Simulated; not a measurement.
Hg: changes ranked by their effect on the pressure

```yaml
crystal:
  lattice:
    - [1.73000, 0.99882, 2.23400]
    - [-1.73000, 0.99882, 2.23400]
    - [0.00000, -1.99763, 2.23400]
  atoms:
    - { symbol: Hg, position: [0.00000, 0.00000, 0.00000] }
```

The conventional cell has a = 3.460 Å, b = 3.460 Å, c = 6.702 Å, α = 90.00°, β = 90.00°, γ = 120.00°. Hg (atom 1) has 6 Hg at 3.00 Å as nearest neighbours.

The cell comes from COD entry 1541226, which wasn't checked; take it as a given geometry.

Level of theory: DFT, PBE, all-electron LAPW, scalar-relativistic.

The runs use a Γ-centred 15×15×15 k mesh, Fermi–Dirac smearing of 0.03 eV, basis error target 0.25 meV/atom, no spin polarisation.

Spin–orbit coupling is off unless a change turns it on.

In this reference run the pressure is 5.9 GPa (positive in compression). Each change below is made alone, on the same k mesh, with fractional coordinates held unless an atom is moved; x, y and z are the Cartesian axes.

Problem. Order the changes by the shift of the pressure, most negative first.
A. functional r2scan
B. no relativity
C. spin-orbit coupling on
D. functional lda
E. volume scaled by 0.98
F. volume scaled by 1.02

Solution. D (-7.8 GPa), A (-1.8 GPa), C (-1.5 GPa), F (-1.1 GPa), E (+1.3 GPa), B (+7.7 GPa).

Run times: 7 timed runs behind this needed 42 s to 8.8 min of wall time each (median 55 s), on one thread (processor not recorded). The program was a development build.
